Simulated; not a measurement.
BaZrSi3O9: Electric field gradients

The cell is a Materials Project structure (computed, not necessarily an observed phase), taken as it stands.

Space group P-6c2 (No. 188); a = 6.8701, c = 10.2055 Å, γ = 120.00°.

| site | Wyckoff | site symmetry | x | y | z |
| --- | --- | --- | --- | --- | --- |
| Ba | 2a | 3.2 | 0.0000 | 0.0000 | 0.0000 |
| Zr | 2e | 3.2 | 0.6667 | 0.3333 | 0.0000 |
| Si | 6k | m.. | 0.3914 | 0.4464 | 0.2500 |
| O11 | 12l | 1 | 0.9157 | 0.5910 | 0.1172 |
| O23 | 6k | m.. | 0.1389 | 0.4214 | 0.2500 |

One atom of each set is listed.

All values are calculated (DFT, PBE, plane waves and PAW, scalar-relativistic, 420 eV cutoff, Γ-centred 4×4×3 k-points, Fermi–Dirac smearing 0.02 eV), not measured.

V_zz is the principal component of the electric field gradient with the largest magnitude, η = (V_xx − V_yy)/V_zz and C_Q = eQV_zz/h.

137Ba: I = 3/2, Q = 236.0 mb; ⁹¹Zr: I = 5/2, Q = -176.0 mb; 17O: I = 5/2, Q = -25.58 mb. Quadrupole moments are those of Pyykkö's year-2017 table.

```csv
site,atoms,first shell,V_zz (10²¹ V/m²),η,C_Q (MHz)
Ba,2,6 O at 2.83 Å,11.89,0.00,67.9
Zr,2,6 O at 2.11 Å,-0.78,0.00,3.30
Si,6,4 O at 1.63–1.66 Å,2.50,0.52,–
O11,12,"1 Si at 1.63 Å, 1 Zr at 2.11 Å, angle 137°; also 1 Ba at 2.83 Å",5.43,0.42,-3.36
O23,6,"2 Si at 1.65–1.66 Å, angle 132°",8.34,0.38,-5.16
```

An axis of threefold or higher order runs through Ba and Zr, so V_zz lies along it and η is zero. At O11 V_zz points along the shorter of its two bonds, to Si (within 2°). At O23 V_zz runs parallel to the line that joins its two neighbours (within 2°).

Si has no stable isotope with a ground-state quadrupole moment in the table, so no C_Q is given.

Without spin–orbit coupling (the program notes it for Ba and Zr) the gradients can shift by some per cent, and by up to a factor of two, as the program warns.

Run time: the run behind this (28 atoms in its input) took 70 s (wall time) on one thread of Arm Neoverse V1. The command was `dft run input.yaml --threads 1 --pin off --max-ram 2560MiB --backend cpu --events-out ev --progress --plain --runs-dir out`. The host was shared, so the time is rough. The program was a development build.
